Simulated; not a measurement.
# PbIF: the gap against volume

PbIF, P4/nmm, a = 4.218 Å, c = 8.914 Å. The structure is a COD entry; whether it is the stable form wasn't checked. The program: PBE+D3(BJ), PAW, 420 eV, Γ-centred 6×6×4 mesh on 6 atoms, Gaussian smearing 0.02 eV; no spin polarisation. Shape and atoms are relaxed at each volume; x = ln(V/V0) with V0 = 26.437 Å³/atom. The gap is read at the mesh points alone.

```
      x gap y (eV)
-0.1278       1.587
-0.0943       1.593
-0.0619       1.648
-0.0305       1.757
 0.0000       1.833
 0.0296       1.957
 0.0583       2.055
 0.0953           ?
```

**Question.** Fit a straight line to the other rows, give the volume deformation potential of the gap and its pressure coefficient, and predict the missing gap. B0 = 18.8 GPa.

**Answer.** Means x = -0.03237, y = 1.7757; Σ(Δx)² = 0.02693, ΣΔxΔy = 0.07147; the slope is their ratio. y = 1.8616 + 2.6543 x. The slope is the deformation potential a = dE_g/d ln V = 2.65 eV, and dE_g/dP = −a/B0 = -141 meV/GPa. These are means over the range: the known rows next to V0 give a = 3.3 eV and -178 meV/GPa, nearer the values at zero pressure. With a term in x² added, the coefficient of x becomes 3.388, 28 % more, which shows how far this figure hangs on the form. At x = 0.0953 the fit asked for gives 2.115 eV. The run gave 2.223 eV, so the fit is 0.108 eV too low, 17 % of the span of the series, against an rms of 0.038 eV on the fitted rows. The row lies outside the fitted range. With a term in x² added, a fit to the same known rows predicts 2.253 eV, so most of the miss is curvature that the known rows already hold.

Spin-orbit coupling is left out, which matters for the bands of heavy elements. In 1 of the 8 runs an atom lies near a switch of its D3 coefficient C6 between reference coordination numbers, so the dispersion energy changes steeply there and can bend the curve.

Wall time of the runs with 6 atoms in the input, where recorded: PBE+D3(BJ) fixed-volume relaxation (7 runs), 58 to 91 s each; PBE+D3(BJ) cell relaxation, 76 s. They ran on one thread of Arm Neoverse V2. Launch command: `dft run input.yaml --threads 1 --pin off --max-ram 2560MiB --backend cpu --events-out ev --progress --plain --runs-dir out`. The times give a sense of scale, and aren't a controlled comparison. The hosts were shared with other jobs. The program was a development build.
